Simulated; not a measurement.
# La (dhcp): from the first guess to the electronic structure

What volume does La (dhcp) take, and is it a metal or an insulator at this level? The pressure is brought towards zero step by step, and the electronic structure follows. Whether the element takes this structure at low temperature is a separate question.

Program: an electronic-structure code. Level of theory: DFT r²SCAN, scalar-relativistic, plane waves, PAW (the target; the first runs use scalar-relativistic PBE). These are calculated values, not measurements.

**Experimental background.**

“In situ and real-time monitoring of structure formation during non-reactive sputter deposition of lanthanum and reactive sputter deposition of lanthanum nitride”, 2018, pmc:6068614 quotes, for a bulk crystal of La: lattice constant a 3.772 Å.

The results are compared with them further down.

## Step 1: Starting point

It takes space group P6_3/mmc (No. 194, hexagonal). The conventional cell has a = 3.770 Å, b = 3.770 Å, c = 12.130 Å, α = 90.00°, β = 90.00°, γ = 120.00°. Around La (site symmetry -3m) lie 12 La at 3.73 to 3.77 Å. La (site symmetry -6m2) is surrounded by 12 La at 3.73 to 3.77 Å.

Coordinates:

```
CELL_PARAMETERS angstrom
3.77000 0.00000 0.00000
-1.88500 3.26492 0.00000
0.00000 0.00000 12.13000
ATOMIC_POSITIONS crystal
La 0.00000 0.00000 0.00000
La 0.00000 0.00000 0.50000
La 0.33333 0.66667 0.25000
La 0.66667 0.33333 0.75000
```

## Step 2: Relaxing cell and atoms (PBE, 6×6×2 mesh)

The input, input.yaml:

```yaml
crystal:
  lattice:
    - [3.77, 0.0, 0.0]
    - [-1.885, 3.2649157723, 0.0]
    - [0.0, 0.0, 12.13]
  atoms:
    - { symbol: La, position: [0.0, 0.0, 0.0] }
    - { symbol: La, position: [0.0, 0.0, 0.5] }
    - { symbol: La, position: [0.3333333333, 0.6666666667, 0.25] }
    - { symbol: La, position: [0.6666666667, 0.3333333333, 0.75] }
basis:
  ecutwfc: 420
  ecutrho_ratio: 4
kpoints:
  mp_grid: { grid: [6, 6, 2] }
hamiltonian:
  xc: pbe
scf:
  occupations: { method: gaussian, width: 0.05 }
output:
  forces: true
  stress: true
  eigenvalues: true
relax:
  f_tol: 0.03
  max_steps: 60
  cell: { stress_tol: 0.3 }
```

Log, cut to the lines that bear on the results:

```text
Warning: RAYON_NUM_THREADS=8 ignored (pool sized by the plan → 8); use --threads N
[...]
Pseudopotentials: kind: paw
Pseudopotential: La, paw, valence charge 11, recommended cutoff 420 eV (normal), La.paw
Functional definition: PBE
[...]
Crystal: 4 atoms, lattice volume = 149.305 Å³
Basis set: ecut = 420 eV, 2909 PW (Γ), exchange–correlation on 54×54×180 points (8 copies of the dense FFT grid, shifted against one another)
Bands: 27, of which v1, the nominal top of the filled ones, is band 22 counted from 1 (21 counted from 0)
Symmetry: 24 space group operations
Space group: P63/mmc (ITA 194), of the structure as read, at distance tolerance 5.3e-5 Å
k-points: 14 of 72
[...]
SCF iter   1: F=—  HF=-25000.417741 eV  |F-HF|=—  |Δ(HF+E_count)|=         —  Δρ=4.08e-3  dr2=2.80e-2  ethr=1.77e-3  ⟨swp⟩=6.9  Hψ=1957  notcnv=0
[...]
relax step   1: F+E_penalty+E_count = -25000.41577936 eV  Δ(F+E_penalty+E_count) = +0.000e0 eV  max|allowed force component| = 4.048e-17 eV/Å  Δτ_max = 0.0000 Å  P = +0.049 GPa  Ω = 149.305 Å³  (7 SCF iters, dr2 threshold 1.00e-7 eV, accepted)
[...]
relax step   2: F+E_penalty+E_count = -25000.41577937 eV  Δ(F+E_penalty+E_count) = -7.458e-10 eV  max|allowed force component| = 3.585e-17 eV/Å  Δτ_max = 0.0000 Å  P = +0.049 GPa  Ω = 149.305 Å³  stress off target by 1.01e-1 GPa  SCF on the basis re-selected at this cell (its energy is [...]
SCF converged after 3 iterations
Free energy (F): -25000.415779 eV
[...]
E sigma→0 (E₀):  -25000.412410 eV
Entropy (-TS):   -0.006738 eV (-1.685 meV/atom)
Fermi energy:    11.016885 eV
[...]
--- Forces (eV/Å), atoms counted from 1 ---
  atom   1  La     0.00000000    -0.00000000    -0.00000000
  atom   2  La     0.00000000     0.00000000     0.00000000
  atom   3  La    -0.00000000    -0.00000000     0.00000000
  atom   4  La    -0.00000000     0.00000000     0.00000000
[...]
--- Stress (GPa, compression-positive) ---
        0.101378      -0.000000       0.000000
       -0.000000       0.101378       0.000000
        0.000000       0.000000      -0.056859
  P = ⅓ Tr σ = 0.0486 GPa (0.486 kbar)
--- Band table (eV; the first three rows and the last of 14) ---
  k-point 0: bands = ["-21.9068", "-21.8182", "-21.7941", "-21.7022", "-6.2704", "-5.6217", "-5.6053", "-5.0709", "-5.0709", "-4.9870", "-4.9870", "-4.9676", "-4.9676", "-4.8812", "-4.8812", "-4.8663", "7.7555", "9.0767", "9.0942", "9.2271", "11.4563", "11.5785", "12.1866", "12.1959", [...]
--- Relaxed structure (1 steps of the walk, 1 accepted, 1 SCFs on fresh bases) ---
  F+E_penalty+E_count = -25000.41577937 eV   max|allowed force component| = 3.585e-17 eV/Å   (the final SCF, on the basis selected at the relaxed cell)
  cell:  # Å, volume = 149.3049 Å³
    - [3.77000000001886, 0.0, 0.0]
    - [-1.88500000000943, 3.264915772283667, 0.0]
    - [0.0, 0.0, 12.13]
  atoms:
    - { symbol: La, position: [0.0, 0.0, 0.0] }
    - { symbol: La, position: [0.0, 0.0, 0.49999999999999994] }
    - { symbol: La, position: [0.33333333333333326, 0.6666666666666666, 0.24999999999999997] }
    - { symbol: La, position: [0.6666666666666667, 0.33333333333333326, 0.7499999999999999] }
```

Wall time 1.3 s (8 threads of an x86-64 CPU, shared host); peak memory 0.68 GiB.

Step by step:

| step | energy from step 1 (meV/atom) | largest force component (eV/Å) | pressure (GPa) | volume (Å³/atom) |
| --- | --- | --- | --- | --- |
| 1 | 0.0 | 0.000 | 0.05 | 37.326 |
| 2 | 0.0 | 0.000 | 0.05 | 37.326 |

Step 1 is the start. Step 2 repeats the geometry before it on a plane-wave basis chosen anew for the final cell, which leaves the energy as it was. The run keeps the 24 symmetry operations that it found, so it can't reach a distortion that breaks them.

This gives: volume 37.326 Å³/atom, pressure 0.05 GPa, metallic.

## Step 3: First run at r²SCAN

input.yaml: that of step 2 with these lines changed.

```diff
@@ -11,8 +11,8 @@
 basis:
-  ecutwfc: 420
+  ecutwfc: 500
   ecutrho_ratio: 4
 kpoints:
-  mp_grid: { grid: [6, 6, 2] }
+  mp_grid: { grid: [14, 14, 4] }
 hamiltonian:
-  xc: pbe
+  xc: r2scan
 scf:
@@ -24,4 +24,4 @@
 relax:
-  f_tol: 0.03
-  max_steps: 60
-  cell: { stress_tol: 0.3 }
+  f_tol: 0.02
+  max_steps: 40
+  cell: { stress_tol: 0.2, fix: [volume] }
```

Log, cut to the lines that bear on the results:

```text
Warning: RAYON_NUM_THREADS=8 ignored (pool sized by the plan → 8); use --threads N
[...]
[... 1 set-up line as earlier in the session ...]
Pseudopotential: La, paw, valence charge 11, recommended cutoff 500 eV (meta_gga), La.paw
Functional definition: r2SCAN
[...]
Crystal: 4 atoms, lattice volume = 149.305 Å³
Basis set: ecut = 500 eV, 3765 PW (Γ), exchange–correlation on 120×120×360 points (64 copies of the dense FFT grid, shifted against one another)
Bands: 27, of which v1, the nominal top of the filled ones, is band 22 counted from 1 (21 counted from 0)
[... 2 set-up lines as earlier in the session ...]
k-points: 72 of 784
[...]
SCF iter   1: F=—  HF=-25058.486033 eV  |F-HF|=—  |Δ(HF+E_count)|=         —  Δρ=8.63e-3  dr2=1.17e-1  dr2_τ=9.97e-3  ethr=1.77e-3  ⟨swp⟩=8.3  Hψ=11236  notcnv=0
[...]
--- Stress (GPa, compression-positive) ---
        0.089902       0.000000      -0.000000
        0.000000       0.089902       0.000000
       -0.000000       0.000000      -0.160734
  P = ⅓ Tr σ = 0.0064 GPa (0.064 kbar)
--- Band table (eV; the first three rows and the last of 72) ---
[... band rows left out ...]
[...]
--- Relaxed structure (2 steps of the walk, 2 accepted, 1 SCFs on fresh bases) ---
  F+E_penalty+E_count = -25058.71601082 eV   max|allowed force component| = 4.510e-17 eV/Å   (the final SCF, on the basis selected at the relaxed cell)
  cell:  # Å, volume = 149.3049 Å³
    - [3.7797842793017637, 0.0, 0.0]
    - [-1.8898921396508819, 3.2733892067003834, 0.0]
    - [0.0, 0.0, 12.067282295368418]
  atoms:
    - { symbol: La, position: [-8.220933413305169e-35, -1.6175795603083372e-34, 1.5505284099881783e-37] }
    - { symbol: La, position: [-7.289388605681273e-35, -1.537699088194345e-34, 0.5000000000000001] }
    - { symbol: La, position: [0.3333333333333333, 0.6666666666666667, 0.25000000000000006] }
    - { symbol: La, position: [0.6666666666666667, 0.3333333333333333, 0.75] }
```

Run time: 11 s. Hardware: 8 threads of an x86-64 CPU, shared host; peak memory 1.2 GiB.

Relaxation path:

| step | energy from step 1 (meV/atom) | largest force component (eV/Å) | pressure (GPa) | volume (Å³/atom) |
| --- | --- | --- | --- | --- |
| 1 | 0.0 | 0.000 | 0.02 | 37.326 |
| 2 | -0.5 | 0.000 | 0.01 | 37.326 |
| 3 | -0.5 | 0.000 | 0.01 | 37.326 |

Step 1 is the start. Step 3 repeats the geometry before it on a plane-wave basis chosen anew for the final cell, which leaves the energy as it was. The run keeps the 24 symmetry operations that it found, so it can't reach a distortion that breaks them.

In short: volume 37.326 Å³/atom, pressure 0.01 GPa, no gap.

## Step 4: Volume 37.476 Å³/atom, shape and atoms relaxed

input.yaml: that of step 3 with these lines changed.

```diff
@@ -2,5 +2,5 @@
   lattice:
-    - [3.77, 0.0, 0.0]
-    - [-1.885, 3.2649157723, 0.0]
-    - [0.0, 0.0, 12.13]
+    - [3.784817287, 0.0, 0.0]
+    - [-1.8924086435, 3.2777479192, 0.0]
+    - [0.0, 0.0, 12.0833505997]
   atoms:
@@ -24,4 +24,4 @@
 relax:
-  f_tol: 0.02
+  f_tol: 0.01
   max_steps: 40
-  cell: { stress_tol: 0.2, fix: [volume] }
+  cell: { stress_tol: 0.1, fix: [volume] }
```

Log, cut to the lines that bear on the results:

```text
Warning: RAYON_NUM_THREADS=8 ignored (pool sized by the plan → 8); use --threads N
[...]
[... 3 set-up lines as earlier in the session ...]
[...]
Crystal: 4 atoms, lattice volume = 149.902 Å³
Basis set: ecut = 500 eV, 3789 PW (Γ), exchange–correlation on 120×120×360 points (64 copies of the dense FFT grid, shifted against one another)
Bands: 27, of which v1, the nominal top of the filled ones, is band 22 counted from 1 (21 counted from 0)
[... 2 set-up lines as earlier in the session ...]
k-points: 72 of 784
[...]
SCF iter   1: F=—  HF=-25058.489425 eV  |F-HF|=—  |Δ(HF+E_count)|=         —  Δρ=8.63e-3  dr2=1.17e-1  dr2_τ=9.80e-3  ethr=1.77e-3  ⟨swp⟩=8.3  Hψ=11275  notcnv=0
[...]
--- Stress (GPa, compression-positive) ---
       -0.054547       0.000000      -0.000000
        0.000000      -0.054547      -0.000000
       -0.000000      -0.000000      -0.159610
  P = ⅓ Tr σ = -0.0896 GPa (-0.896 kbar)
--- Band table (eV; the first three rows and the last of 72) ---
[... band rows left out ...]
[...]
--- Relaxed structure (2 steps of the walk, 2 accepted, 1 SCFs on fresh bases) ---
  F+E_penalty+E_count = -25058.71623886 eV   max|allowed force component| = 7.401e-17 eV/Å   (the final SCF, on the basis selected at the relaxed cell)
  cell:  # Å, volume = 149.9021 Å³
    - [3.789163138892573, 0.0, 0.0]
    - [-1.8945815694462864, 3.281511537364551, 0.0]
    - [0.0, 0.0, 12.0556493175788]
  atoms:
    - { symbol: La, position: [1.848450925387933e-34, 7.49772989470698e-35, -5.447800517158085e-38] }
    - { symbol: La, position: [1.6189443568231018e-34, 8.84426097783803e-35, 0.5000000000000001] }
    - { symbol: La, position: [0.3333333333333333, 0.6666666666666667, 0.25000000000000006] }
    - { symbol: La, position: [0.6666666666666669, 0.3333333333333333, 0.7500000000000002] }
```

It took 12 s on 8 threads of an x86-64 CPU, shared host; peak memory 1.3 GiB.

How the relaxation went:

| step | energy from step 1 (meV/atom) | largest force component (eV/Å) | pressure (GPa) | volume (Å³/atom) |
| --- | --- | --- | --- | --- |
| 1 | 0.0 | 0.000 | -0.09 | 37.476 |
| 2 | -0.1 | 0.000 | -0.09 | 37.476 |
| 3 | -0.1 | 0.000 | -0.09 | 37.476 |

Step 1 is the start. Step 3 repeats the geometry before it on a plane-wave basis chosen anew for the final cell, which leaves the energy as it was.

Result: volume 37.476 Å³/atom, pressure -0.09 GPa, metallic.

## Step 5: Next volume: 37.336 Å³/atom, shape and atoms relaxed

input.yaml: that of step 4 with these lines changed.

```diff
@@ -2,5 +2,5 @@
   lattice:
-    - [3.784817287, 0.0, 0.0]
-    - [-1.8924086435, 3.2777479192, 0.0]
-    - [0.0, 0.0, 12.0833505997]
+    - [3.7844552656, 0.0, 0.0]
+    - [-1.8922276328, 3.2774343995, 0.0]
+    - [0.0, 0.0, 12.0406706884]
   atoms:
```

Log, cut to the lines that bear on the results:

```text
Warning: RAYON_NUM_THREADS=8 ignored (pool sized by the plan → 8); use --threads N
[...]
[... 3 set-up lines as earlier in the session ...]
[...]
Crystal: 4 atoms, lattice volume = 149.344 Å³
Basis set: ecut = 500 eV, 3751 PW (Γ), exchange–correlation on 120×120×360 points (64 copies of the dense FFT grid, shifted against one another)
Bands: 27, of which v1, the nominal top of the filled ones, is band 22 counted from 1 (21 counted from 0)
[... 2 set-up lines as earlier in the session ...]
k-points: 72 of 784
[...]
SCF iter   1: F=—  HF=-25058.487630 eV  |F-HF|=—  |Δ(HF+E_count)|=         —  Δρ=8.65e-3  dr2=1.18e-1  dr2_τ=9.98e-3  ethr=1.77e-3  ⟨swp⟩=8.4  Hψ=11315  notcnv=0
[...]
  atom   3  La    -0.00000000     0.00000000     0.00000000
  atom   4  La     0.00000000     0.00000000     0.00000000
[...]
--- Stress (GPa, compression-positive) ---
        0.033471       0.000000       0.000000
        0.000000       0.033471       0.000000
        0.000000       0.000000      -0.077424
  P = ⅓ Tr σ = -0.0035 GPa (-0.035 kbar)
--- Band table (eV; the first three rows and the last of 72) ---
[... band rows left out ...]
[...]
--- Relaxed structure (1 steps of the walk, 1 accepted, 1 SCFs on fresh bases) ---
  F+E_penalty+E_count = -25058.71640121 eV   max|allowed force component| = 4.626e-18 eV/Å   (the final SCF, on the basis selected at the relaxed cell)
  cell:  # Å, volume = 149.3441 Å³
    - [3.7844552656026647, 0.0, 0.0]
    - [-1.8922276328013323, 3.2774343994976927, 0.0]
    - [0.0, 0.0, 12.0406706884]
  atoms:
    - { symbol: La, position: [0.0, 0.0, 0.0] }
    - { symbol: La, position: [0.0, 0.0, 0.5] }
    - { symbol: La, position: [0.33333333333333337, 0.6666666666666669, 0.25] }
    - { symbol: La, position: [0.6666666666666669, 0.3333333333333333, 0.7500000000000001] }
```

Run time: 8.1 s. Hardware: 8 threads of an x86-64 CPU, shared host; peak memory 1.2 GiB.

How the relaxation went:

| step | energy from step 1 (meV/atom) | largest force component (eV/Å) | pressure (GPa) | volume (Å³/atom) |
| --- | --- | --- | --- | --- |
| 1 | 0.0 | 0.000 | 0.00 | 37.336 |
| 2 | 0.0 | 0.000 | 0.00 | 37.336 |

Step 1 is the start. Step 2 repeats the geometry before it on a plane-wave basis chosen anew for the final cell, which leaves the energy as it was. The run keeps the 24 symmetry operations that it found, so it can't reach a distortion that breaks them.

In short: volume 37.336 Å³/atom, pressure 0.00 GPa, no gap.

## Step 6: Pressure against volume so far

| step | level | mesh | relaxed | volume (Å³/atom) | pressure (GPa) |
| --- | --- | --- | --- | --- | --- |
| 2 | PBE | 6×6×2 | all | 37.326 | 0.05 |
| 3 | r²SCAN | 14×14×4 | shape, atoms | 37.326 | 0.01 |
| 4 | r²SCAN | 14×14×4 | shape, atoms | 37.476 | -0.09 |
| 5 | r²SCAN | 14×14×4 | shape, atoms | 37.336 | 0.00 |

(Part 1 of 2 ends here.)
